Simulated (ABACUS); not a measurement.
# LaSb (Fm-3m) in ABACUS: notebook

Runs on LaSb. Level: PBE. Tasks: single point.

All numbers are computed with ABACUS 3.10.1; they aren't measurements. Logs are shortened: lines on timing, memory, paths and dates and some standing lists are left out, and cuts for length are marked.

## 1. The structure

It takes space group Fm-3m (No. 225, cubic). The conventional cell has a = 6.490 Å, b = 6.490 Å, c = 6.490 Å, α = 90.00°, β = 90.00°, γ = 90.00°. Around La (site symmetry m-3m) lie 6 Sb at 3.25 Å. Around Sb (site symmetry m-3m) lie 6 La at 3.25 Å.

## 2. Single point, PBE

Contents of INPUT:

```
INPUT_PARAMETERS
suffix              LaSb
calculation         scf
basis_type          lcao
pseudo_dir          ./
orbital_dir         ./
symmetry            1
dft_functional      pbe
ecutwfc             111
pseudo_rcut         10
nspin               1
nbands              17
ks_solver           genelpa
smearing_method     fd
smearing_sigma      0.00367493
scf_thr             1e-07
scf_nmax            100
mixing_type         broyden
mixing_beta         0.7
cal_force           1
cal_stress          1
out_mul             1
```

Contents of STRU:

```
ATOMIC_SPECIES
La 138.9055 La.upf
Sb 121.7600 Sb.upf

NUMERICAL_ORBITAL
La_confined-atom_8au_3s2p2d1f.orb
Sb_confined-atom_8au_2s2p2d.orb

LATTICE_CONSTANT
1.8897261246

LATTICE_VECTORS
0.0000000000 3.2450000000 3.2450000000
3.2450000000 0.0000000000 3.2450000000
3.2450000000 3.2450000000 0.0000000000

ATOMIC_POSITIONS
Direct

La
0.0
1
0.0000000000 0.0000000000 0.0000000000 1 1 1

Sb
0.0
1
0.5000000000 0.5000000000 0.5000000000 1 1 1
```

Contents of KPT:

```
K_POINTS
0
Gamma
7 7 7 0 0 0
```

Potentials or basis: PseudoDojo NC SR 0.4.1 PBE standard, DZP LCAO (the cutoffs set its grid).

On the command line:

```
$ OMP_NUM_THREADS=1 mpirun -np 4 abacus > log
```

running log:

```text
ABACUS v3.10.1

               Atomic-orbital Based Ab-initio Computation at UStc

 ------------------------------------------------------------------------------------

 READING GENERAL INFORMATION
                           global_out_dir = OUT.LaSb/
                           global_in_card = INPUT
                               pseudo_dir = ./
                              orbital_dir = ./
                                    DSIZE = 4
                                    GSIZE = 1

 READING UNITCELL INFORMATION
                                    ntype = 2
                  lattice constant (Bohr) = 1.88973
              lattice constant (Angstrom) = 1

 READING ATOM TYPE 1
                               atom label = La
                      L=0, number of zeta = 3
                      L=1, number of zeta = 2
                      L=2, number of zeta = 2
                      L=3, number of zeta = 1
             number of atom for this type = 1

 READING ATOM TYPE 2
                               atom label = Sb
                      L=0, number of zeta = 2
                      L=1, number of zeta = 2
                      L=2, number of zeta = 2
             number of atom for this type = 1

                        TOTAL ATOM NUMBER = 2
DIRECT COORDINATES
    atom                   x                   y                   z     mag                  vx                  vy                  vz
taud_La1            0.0000000000        0.0000000000        0.0000000000  0.0000        0.0000000000        0.0000000000        0.0000000000
taud_Sb1            0.5000000000        0.5000000000        0.5000000000  0.0000        0.0000000000        0.0000000000        0.0000000000

                          Volume (Bohr^3) = 461.18
                             Volume (A^3) = 68.3398

 Lattice vectors: (Cartesian coordinate: in unit of a_0)
                   +0              +3.245              +3.245
               +3.245                  +0              +3.245
               +3.245              +3.245                  +0
 Reciprocal vectors: (Cartesian coordinate: in unit of 2 pi/a_0)
            -0.154083           +0.154083           +0.154083
            +0.154083           -0.154083           +0.154083
            +0.154083           +0.154083           -0.154083
 The esolver type has been set to : ksdft_lcao

                PAO radial cut off (Bohr) = 10

 Read in pseudopotential file is La.upf
                     pseudopotential type = NC
          exchange-correlation functional = PBE
                 nonlocal core correction = 1
                        valence electrons = 11
                                     lmax = 3
                           number of zeta = 4
                     number of projectors = 8
                           L of projector = 0
                           L of projector = 0
                           L of projector = 1
                           L of projector = 1
                           L of projector = 2
                           L of projector = 2
                           L of projector = 3
                           L of projector = 3
                PAO radial cut off (Bohr) = 10

 Read in pseudopotential file is Sb.upf
                     pseudopotential type = NC
          exchange-correlation functional = PBE
                 nonlocal core correction = 1
                        valence electrons = 15
                                     lmax = 2
                           number of zeta = 3
                     number of projectors = 6
                           L of projector = 0
                           L of projector = 0
                           L of projector = 1
                           L of projector = 1
                           L of projector = 2
                           L of projector = 2
     initial pseudo atomic orbital number = 19

 SETUP THE ELECTRONS NUMBER
            electron number of element La = 11
      total electron number of element La = 11
            electron number of element Sb = 15
      total electron number of element Sb = 15
            AUTOSET number of electrons:  = 26
                           occupied bands = 13
                                   NLOCAL = 44
                                   NBANDS = 17
                                   NBANDS = 17
                                   NLOCAL = 44

%%%%%%%%%%%%%%%%%%%%%%%%%%%%%%%%%%%%%%%%%%%%%%%%%%%%%%%%%%%%%%%%%%%%%%%%%%%%%%%%%%%%%%%%%%%%%%%%%%%%%%%%%%
 Warning: the number of valence electrons in pseudopotential > 3 for La: [Xe] 5d1 6s2
 Warning: the number of valence electrons in pseudopotential > 5 for Sb: [Kr] 4d10 5s2 5p3
 Pseudopotentials with additional electrons can yield (more) accurate outcomes, but may be less efficient.
 If you're confident that your chosen pseudopotential is appropriate, you can safely ignore this warning.
%%%%%%%%%%%%%%%%%%%%%%%%%%%%%%%%%%%%%%%%%%%%%%%%%%%%%%%%%%%%%%%%%%%%%%%%%%%%%%%%%%%%%%%%%%%%%%%%%%%%%%%%%%

 SETUP THE PLANE WAVE BASIS
 energy cutoff for charge/potential (unit:Ry) = 444
            fft grid for charge/potential = [ 60, 60, 60 ]
                        fft grid division = [ 3, 3, 3 ]
        big fft grid for charge/potential = [ 20, 20, 20 ]
                                     nbxx = 2000
                                     nrxx = 54000

 SETUP PLANE WAVES FOR CHARGE/POTENTIAL
                    number of plane waves = 72929
                         number of sticks = 2299

 PARALLEL PW FOR CHARGE/POTENTIAL
     PROC   COLUMNS(POT)             PW
        1            575          18233
        2            575          18233
[... 23 lines left out ...]
                                   NORM_C = 4.58912
                           ALPHA (DEGREE) = 60
                           BETA  (DEGREE) = 60
                           GAMMA (DEGREE) = 60

 The lattice vectors have been changed (STRU_SIMPLE.cif)

(for optimal symmetric configuration:)
                             BRAVAIS TYPE = 3
                     BRAVAIS LATTICE NAME = 03. Cubic F (face-centered)
                                    ibrav = 3
                                    IBRAV = 3
                                  BRAVAIS = FACE CENTERED CUBIC
                       LATTICE CONSTANT A = 6.49
Original cell was already a primitive cell.
                        ROTATION MATRICES = 48
              PURE POINT GROUP OPERATIONS = 48
                   SPACE GROUP OPERATIONS = 48
                              POINT GROUP = O_h
               POINT GROUP IN SPACE GROUP = O_h

 SETUP K-POINTS
                                    nspin = 1
                   Input type of k points = Monkhorst-Pack(Gamma)
                                   nkstot = 343
                       right hand lattice = 1
(for reciprocal lattice: )
                             BRAVAIS TYPE = 2
                     BRAVAIS LATTICE NAME = 02. Cubic I (body-centered)
                                    ibrav = 2
                       right hand lattice = 1
(for k-lattice: )
                             BRAVAIS TYPE = 2
                     BRAVAIS LATTICE NAME = 02. Cubic I (body-centered)
                                    ibrav = 2
                       right hand lattice = 1
                        ROTATION MATRICES = 48
                               nkstot_ibz = 20
K-POINTS REDUCTION ACCORDING TO SYMMETRY
     IBZ    DIRECT_X    DIRECT_Y    DIRECT_Z  WEIGHT  ibz2bz
       1  0.00000000  0.00000000  0.00000000  0.0029       0
       2  0.14285714  0.14285714  0.14285714  0.0233       1
       3  0.28571429  0.28571429  0.28571429  0.0233       2
       4  0.42857143  0.42857143  0.42857143  0.0233       3
       5  0.14285714  0.14285714  0.00000000  0.0175       8
       6  0.28571429  0.14285714  0.28571429  0.0700       9
[... 12 lines left out ...]
      19 -0.42857143  0.42857143  0.14285714  0.0700      74
      20 -0.28571429  0.42857143  0.28571429  0.0700      75

                               nkstot now = 20
[... K-POINTS DIRECT COORDINATES: 20 rows ...]

           k-point number in this process = 20
       minimum distributed K point number = 20
[... stars of the k points ...]

[... K-POINTS CARTESIAN COORDINATES: 20 rows ...]

[... K-POINTS DIRECT COORDINATES: 20 rows ...]

 SETUP PLANE WAVES FOR WAVE FUNCTIONS
     energy cutoff for wavefunc (unit:Ry) = 111
              fft grid for wave functions = [ 60, 60, 60 ]
                    number of plane waves = 11113
                         number of sticks = 661

 PARALLEL PW FOR WAVE FUNCTIONS
     PROC   COLUMNS(POT)             PW
        1            166           2778
        2            166           2778
        3            163           2779
        4            166           2778
 --------------- sum -------------------
        4            661          11113

 SET NONLOCAL PSEUDOPOTENTIAL PROJECTORS
 SET NONLOCAL PSEUDOPOTENTIAL PROJECTORS
 max number of nonlocal projetors among all species is 8

 -------------------------------------------
 SELF-CONSISTENT
 -------------------------------------------

 SETUP SEARCHING RADIUS FOR PROGRAM TO SEARCH ADJACENT ATOMS
                  longest orb rcut (Bohr) = 8
   longest nonlocal projector rcut (Bohr) = 2.14
                     search radius (Bohr) = 20.3
              searching radius is (Bohr)) = 20.3
         searching radius unit is (Bohr)) = 1.89
                         PeriodicBoundary = 1
                        Radius(unit:lat0) = 10.7
                                   glayer = [ 4, 4, 4 ]
                             glayer_minus = [ 3, 3, 3 ]

Find the coordinate range of the input atom(unit:lat0).
                                  min_tau = [ -19.5, -19.5, -19.5 ]
                                  max_tau = [ 22.7, 22.7, 22.7 ]
                                BoxNumber = [ 7, 7, 7 ]

 SETUP EXTENDED REAL SPACE GRID FOR GRID INTEGRATION
                          real space grid = [ 60, 60, 60 ]
                 big cell numbers in grid = [ 20, 20, 20 ]
             meshcell numbers in big cell = [ 3, 3, 3 ]
                        extended fft grid = [ 23, 23, 23 ]
                dimension of extened grid = [ 67, 67, 67 ]
                            UnitCellTotal = 125
              Atom number in sub-FFT-grid = 2
    Local orbitals number in sub-FFT-grid = 44
                                ParaV.nnr = 22642
                                 init_chg = atomic

 LCAO ALGORITHM --------------- ION=   1  ELEC=   1--------------------------------

 Density error is 0.0401018014224
----------------------------------------------------------
     Energy           Rydberg                 eV
----------------------------------------------------------
 E_KohnSham     -252.2926813290      -3432.6180297721
 E_Harris       -251.6259775294      -3423.5470592192
 E_Fermi        0.7192747815         9.7862354556
----------------------------------------------------------
[... 80 lines left out ...]
 Density error is 8.68561672682e-09
----------------------------------------------------------
     Energy           Rydberg                 eV
----------------------------------------------------------
 E_KohnSham     -252.2957718924      -3432.6600790449
 E_KS(sigma->0) -252.2956781365      -3432.6588034303
 E_Harris       -252.2957718015      -3432.6600778078
 E_band         -15.0821648823       -205.2033805753
 E_one_elec     -87.8698642570       -1195.5308363816
 E_Hartree      56.5321258533        769.1590316587
 E_xc           -62.2883294241       -847.4761990689
 E_Ewald        -158.6695165528      -2158.8095240240
 E_entropy(-TS) -0.0001875118        -0.0025512291
 E_descf        0.0000000000         0.0000000000
 E_exx          0.0000000000         0.0000000000
 E_Fermi        0.7300280564         9.9325412663
----------------------------------------------------------

 charge density convergence is achieved
 final etot is -3432.660079 eV
 EFERMI = 9.9325412663 eV

 STATE ENERGY(eV) AND OCCUPATIONS    NSPIN == 1
 1/20 kpoint (Cartesian) = 0.0000 0.0000 0.0000 (2298 pws)
       1       -22.5388     0.00583090
       2       -17.7303     0.00583090
       3       -17.7303     0.00583090
       4       -17.6979     0.00583090
       5       -17.6979     0.00583090
       6       -17.6979     0.00583090
[... 9 lines left out ...]
      16        11.2391    2.61167e-14
[... 82 lines left out ...]
       4       -17.6980       0.139942
       5       -17.6968       0.139942
       6       -17.6967       0.139942
[... 9 lines left out ...]
      16        12.0074    1.33026e-19
      17        12.1612    6.13468e-21

[... levels at 14 further k points ...]

 correction force for each atom along direction 1 is 1.92431e-14
 correction force for each atom along direction 2 is 7.62914e-14
 correction force for each atom along direction 3 is 4.22846e-14
------------------------------------------------------------------------------------------
 TOTAL-FORCE (eV/Angstrom)
------------------------------------------------------------------------------------------
                       La1         0.0000000000         0.0000000000         0.0000000000
                       Sb1         0.0000000000         0.0000000000         0.0000000000
------------------------------------------------------------------------------------------

----------------------------------------------------------------
 TOTAL-STRESS (KBAR)
----------------------------------------------------------------
        20.2600143478         0.0000000000         0.0000000000
         0.0000000000        20.2600143478         0.0000000000
         0.0000000000         0.0000000000        20.2600143478
----------------------------------------------------------------
 TOTAL-PRESSURE: 20.260014 KBAR

 --------------------------------------------
 !FINAL_ETOT_IS -3432.6600790448887892 eV
 --------------------------------------------
```

Run time: 9.5 s. Hardware: 4 MPI ranks of Intel Xeon at 2.80GHz (Skylake/Cascade Lake), shared host; peak memory 0.48 GiB.

What came out:

```
Free energy            : -3432.6601 eV
Pressure               : 2.0 GPa
Band gap on the k mesh : none (metal or under the smearing width)
Mulliken charges       : La +0.75; Sb -0.75 e
```

Levels at points of the mesh, in eV from the Fermi level:
| k point | band 10 | band 11 | band 12 | band 13 | band 14 | band 15 | band 16 | band 17 |
| --- | --- | --- | --- | --- | --- | --- | --- | --- |
| (0.00, 0.00, 0.00) | -8.90 | 0.29 | 0.29 | 0.29 | 1.31 | 1.31 | 1.31 | 2.00 |

Caveat: the atomic orbitals were generated for these runs and aren't a published set; Mulliken charges move with the basis; the basis of atomic orbitals isn't converged, which shifts pressures, moduli and gaps. The run has no spin-orbit coupling, so splittings on La, Sb are missing.

## 3. Single point, PBE (atoms moved at random, drawn with an rms of 0.05 Å)

INPUT is that of step 2.

STRU: that of step 2 with these lines changed.

```diff
@@ -22,3 +22,3 @@
 1
-0.0000000000 0.0000000000 0.0000000000 1 1 1
+-0.0065360000 -0.0081520000 0.0162880000 1 1 1
 
@@ -27,2 +27,2 @@
 1
-0.5000000000 0.5000000000 0.5000000000 1 1 1
+0.4939630000 0.4980670000 0.5022080000 1 1 1
```

KPT is that of step 2.

Potentials or basis: PseudoDojo NC SR 0.4.1 PBE standard, DZP LCAO (the cutoffs set its grid).

On the command line:

```
$ OMP_NUM_THREADS=1 mpirun -np 4 abacus > log
```

Wall time 12 s (4 MPI ranks of Intel Xeon at 2.80GHz (Skylake/Cascade Lake), shared host); peak memory 0.64 GiB.

Results (log left out):

```
Free energy            : -3432.6540 eV
Pressure               : 2.1 GPa
Largest force          : 0.219 eV/Å
Band gap on the k mesh : none (metal or under the smearing width)
Mulliken charges       : La +0.75; Sb -0.75 e
```

Forces in eV/Å, atoms in the order of the input:
```
La  -0.101 -0.174  0.086
Sb   0.101  0.174 -0.086
```

Stress tensor (GPa, compression positive):
```
 2.05 -0.03  0.02
-0.03  2.13  0.03
 0.02  0.03  2.04
```

Levels at points of the mesh, in eV from the Fermi level:
| k point | band 9 | band 10 | band 11 | band 12 | band 13 | band 14 | band 15 | band 16 | band 17 |
| --- | --- | --- | --- | --- | --- | --- | --- | --- | --- |
| (0.00, 0.00, 0.00) | -16.11 | -8.91 | 0.26 | 0.27 | 0.27 | 1.30 | 1.30 | 1.31 | 1.99 |

Caveat: the atomic orbitals were generated for these runs and aren't a published set; Mulliken charges move with the basis; the basis of atomic orbitals isn't converged, which shifts pressures, moduli and gaps.

## 4. Single point, PBE

INPUT is that of step 3.

Contents of STRU:

```
ATOMIC_SPECIES
La 138.9055 La.upf
Sb 121.7600 Sb.upf

NUMERICAL_ORBITAL
La_confined-atom_8au_2s1p1d.orb
Sb_confined-atom_8au_1s1p1d.orb

LATTICE_CONSTANT
1.8897261246

LATTICE_VECTORS
0.0000000000 3.2450000000 3.2450000000
3.2450000000 0.0000000000 3.2450000000
3.2450000000 3.2450000000 0.0000000000

ATOMIC_POSITIONS
Direct

La
0.0
1
0.0000000000 0.0000000000 0.0000000000 1 1 1

Sb
0.0
1
0.5000000000 0.5000000000 0.5000000000 1 1 1
```

KPT is that of step 3.

Potentials or basis: PseudoDojo NC SR 0.4.1 PBE standard, SZ LCAO (the cutoffs set its grid).

On the command line:

```
$ OMP_NUM_THREADS=1 mpirun -np 4 abacus > log
```

Run time: 4.3 s. Hardware: 4 MPI ranks of Intel Xeon at 2.80GHz (Skylake/Cascade Lake), shared host; peak memory 0.4 GiB.

These settings aren't checked as converged: the numbers below hold their error.

Results:

```
Free energy            : -3431.7265 eV
Pressure               : 1.3 GPa
Band gap on the k mesh : none (metal or under the smearing width)
Mulliken charges       : La +0.70; Sb -0.70 e
```

Caveat: the atomic orbitals were generated for these runs and aren't a published set; Mulliken charges move with the basis; the basis of atomic orbitals isn't converged, which shifts pressures, moduli and gaps.
